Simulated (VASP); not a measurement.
The system is TaS2.

```xyz
3
Lattice="1.6688 0.9635 6.3284 -1.6688 0.9635 6.3284 0.0000 -1.9270 6.3284" Properties=species:S:1:pos:R:3 pbc="T T T"
Ta    0.0000    0.0000    3.1658
S     0.0000    0.0000    7.9443
S     0.0000    0.0000   11.0457
```

Measurements of this composition are mostly on another form, of space group No. 194.

* Program: VASP 6.6.1
* Task: single point
* Functional: PBE
* Potentials or basis: VASP PAW PBE potentials, release 64 (Ta_pv, S)
* Cutoff: 520 eV
* k mesh: 9 × 9 × 9
* Occupations: fermi-dirac, width 0.05 eV
* Spin: no spin polarisation

On this cell: pressure 1.4 GPa; largest force 0.188 eV/Å; band gap on the k mesh none (metal or under the smearing width).

The same run follows on a disturbed copy (atoms moved at random, drawn with an rms of 0.05 Å):

```xyz
3
Lattice="1.6688 0.9635 6.3284 -1.6688 0.9635 6.3284 0.0000 -1.9270 6.3284" Properties=species:S:1:pos:R:3 pbc="T T T"
Ta   -0.0055   -0.0078    3.1638
S     0.0318    0.0245    7.9548
S     0.0161   -0.0425   11.0409
```

**Question.** What changes?

**Answer.** The energy (extrapolated to zero smearing) moves by +5.8 meV/atom; pressure 2.1 GPa; largest force 0.519 eV/Å; band gap on the k mesh none (metal or under the smearing width).

Forces in eV/Å, atoms in the order of the input:
```
Ta   0.426 -0.036  0.104
S   -0.277 -0.190 -0.396
S   -0.150  0.225  0.293
```

Stress tensor (GPa, compression positive):
```
1.26 0.41 0.50
0.41 1.34 1.63
0.50 1.63 3.74
```

Run times: of two timed runs behind this (PBE single point; inputs of 3 atoms), the shorter took 3.3 min of wall time and the longer 14 min, on one MPI rank of AMD EPYC 9R45 (Zen 5). Launch command: `mpirun -np 1 vasp_std > vasp.out`. The hosts were shared with other jobs.
